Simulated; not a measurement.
Debugging a charge-density difference against the sublattices of MgTe, space group P6_3mc (unnamed code's Python interface).

`mgte.py`
```python
'''Density of MgTe less that of its sublattices.'''

import dft as az
import numpy as np

vectors0 = np.array([
    [4.52, 0.0, 0.0],
    [-2.26, 3.91443, 0.0],
    [0.0, 0.0, 7.33],
])
sites = [
    ('Mg', (1 / 3, 2 / 3, 0.0)),
    ('Mg', (2 / 3, 1 / 3, 0.5)),
    ('Te', (1 / 3, 2 / 3, 0.385)),
    ('Te', (2 / 3, 1 / 3, 0.885)),
]


def crystal_on(cell):
    crystal = az.Crystal(lattice=az.Lattice(cell))
    for symbol, position in sites:
        crystal = crystal.atom(symbol, position)
    return crystal

# same cell, cutoff and mesh for the crystal and its parts
def solve(crystal):
    return (
        crystal.calculation()
        .functional('pbe')
        .scf(tolerance=1e-08)
        .occupations('Fermi-Dirac', width=0.15)
        .basis(460, grid_basis='typed')
        .kpoints(5, 5, 3)
        .density()
        .run(threads=1)
    )


whole = solve(crystal_on(vectors0))
difference = whole.density().channels[0].density_e_per_ang3.copy()
binding = whole.report['free_energy_ev']
for element in ['Mg', 'Te']:
    part = az.Crystal(lattice=az.Lattice.of(vectors0))
    for symbol, position in sites:
        if symbol == element:
            part = part.atom(symbol, position)
    alone = solve(part)
    difference -= alone.density().channels[0].density_e_per_ang3
    binding -= alone.report['free_energy_ev']
    print(f'{element} sublattice: {alone.report["n_electrons"]:g} electrons, {alone.report["n_iterations"]} iterations')

voxel = abs(np.linalg.det(vectors0)) / difference.size
print(f'energy of the crystal less its unpolarised sublattices: {binding / len(sites):.4f} eV/atom')
print(f'net charge of the difference {difference.sum() * voxel:.5f} e, charge moved {0.5 * np.abs(difference).sum() * voxel:.3f} e')
print(f'extremes {difference.min():.4f} and {difference.max():.4f} e/A^3')
for (symbol, position) in sites:
    index = tuple(int(round(p * n)) % n for p, n in zip(position, difference.shape))
    print(f'  change of the pseudo-density at the grid point nearest {symbol}: {difference[index]:+.4f} e/A^3')
profile = difference.mean(axis=(0, 1))
print('planar mean along the third vector:', np.round(profile[:: max(len(profile) // 12, 1)], 4))
```

```console
$ python mgte.py
Traceback (most recent call last):
  File "mgte.py", line 39, in <module>
    whole = solve(crystal_on(vectors0))
                  ~~~~~~~~~~^^^^^^^^^^
  File "mgte.py", line 20, in crystal_on
    crystal = az.Crystal(lattice=az.Lattice(cell))
                                 ~~~~~~~~~~^^^^^^
TypeError: Lattice.__init__() takes 1 positional argument but 2 were given
```

Why does it end like this?

The fault: a lattice is made by Lattice.of, not by the class itself. The correction:

```diff
--- before
+++ after
@@ -19,3 +19,3 @@
 def crystal_on(cell):
-    crystal = az.Crystal(lattice=az.Lattice(cell))
+    crystal = az.Crystal(lattice=az.Lattice.of(cell))
     for symbol, position in sites:
```

After the fix:

```console
$ python mgte.py
Mg sublattice: 20 electrons, 8 iterations
Te sublattice: 32 electrons, 12 iterations
energy of the crystal less its unpolarised sublattices: -2.2735 eV/atom
net charge of the difference -0.00000 e, charge moved 1.042 e
extremes -0.0420 and 0.0986 e/A^3
  change of the pseudo-density at the grid point nearest Mg: -0.0219 e/A^3
  change of the pseudo-density at the grid point nearest Mg: -0.0219 e/A^3
  change of the pseudo-density at the grid point nearest Te: +0.0275 e/A^3
  change of the pseudo-density at the grid point nearest Te: +0.0275 e/A^3
planar mean along the third vector: [ 0.0058 -0.0114 -0.0077  0.0021 -0.0016  0.0035  0.0123  0.0014 -0.0127
 -0.0047  0.0026 -0.0025  0.0066  0.0116]
```

Notes:
- The fields are valence quantities on the plane-wave grid; their values near the nuclei depend on the potentials.
- The structure is a deposited one; some such entries were measured under pressure or heat, so a shift against it needn't be the functional's error alone.
- Charge moved counts every rearrangement, bonding and polarisation too, and is no transfer between atoms; the bare sublattices are artificial references. Values near the nuclei depend on the potentials.
- Finished in 5.4 s on 1 thread of INTEL(R) XEON(R) PLATINUM 8581C CPU @ 2.10GHz (Emerald Rapids) (shared host), peak memory 0.44 GiB.

(Lines on the test bed's own set-up are left out of the output.)
